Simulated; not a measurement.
Method: DFT PBE, scalar-relativistic, plane waves, PAW, and for the lanthanide a 4f-in-core norm-conserving potential. All cells share a 690 eV cutoff and Γ-centred k meshes spaced at most about 0.3 Å⁻¹ (about 0.25 or finer for metals, 2π included). No spin polarisation.

All energies are static (0 K, no zero-point motion).

Two forms of Tb₂Tl were relaxed alike.

A.

```yaml
crystal:
  lattice:
    - [4.62520, 0.00000, 0.00000]
    - [0.00000, 4.62520, 0.00000]
    - [0.00000, 0.00000, 8.36017]
  atoms:
    - { symbol: Tb, position: [0.00000, 0.50000, 0.35378] }
    - { symbol: Tb, position: [0.50000, 0.00000, 0.64622] }
    - { symbol: Tb, position: [0.00000, 0.00000, 0.00000] }
    - { symbol: Tb, position: [0.50000, 0.50000, 0.00000] }
    - { symbol: Tl, position: [0.00000, 0.50000, 0.72607] }
    - { symbol: Tl, position: [0.50000, 0.00000, 0.27393] }
```

B.

```yaml
crystal:
  lattice:
    - [5.27448, 0.00000, 0.00000]
    - [-2.63724, 4.56783, 0.00000]
    - [0.00000, 0.00000, 3.67989]
  atoms:
    - { symbol: Tb, position: [0.33333, 0.66667, 0.27006] }
    - { symbol: Tb, position: [0.66667, 0.33333, 0.72994] }
    - { symbol: Tl, position: [0.00000, 0.00000, 0.00000] }
```

Task: Which would you expect to be lower, and how large is the difference?

Result: A is lower, by 76 meV/atom. A has the Cu2Sb type, space group P4/nmm (No. 129), 29.8 Å³/atom and no gap on its mesh; B has space group P-3m1 (No. 164), 29.6 Å³/atom and no gap. Counting all near atoms (those within 1.25 times the shortest distance at each site; a plus sign parts nearer from farther groups; a slash parts the counts of unlike sites), A has Tb 5+4/8+4, Tl 9 and B has Tb 11, Tl 6+2. In A, around Tb on a site of symmetry 4mm lie 1 Tl at 3.11 Å, 4 Tl at 3.34 Å, 4 Tb at 3.75 Å and 4 Tb at 4.08 Å; Tb on a site of symmetry -4m2 has 4 Tl at 3.25 Å, 4 Tb at 3.27 Å and 4 Tb at 3.75 Å; around Tl lie 9 Tb at 3.11–3.34 Å. In B, Tb is surrounded by 3 Tl at 3.20 Å, 8 Tb at 3.48–3.68 Å and 3 Tl at 4.06 Å; around Tl lie 6 Tb at 3.20 Å, 2 Tl at 3.68 Å and 6 Tb at 4.06 Å. Both come from invented guesses. The lowest form computed isn't among them: it has the Ni2In type, space group P6_3/mmc (No. 194), 28.7 Å³/atom, is reached from a cell as deposited in COD and lies 48 meV/atom below the best shown.

These runs have no spin–orbit coupling, which can matter for Tl. Cells relaxed within their symmetry can be saddle points. Some types were kept out of the candidates beforehand, so the set may lack a known form.

The lanthanide is trivalent by construction, without f bands, f moments or other valences.
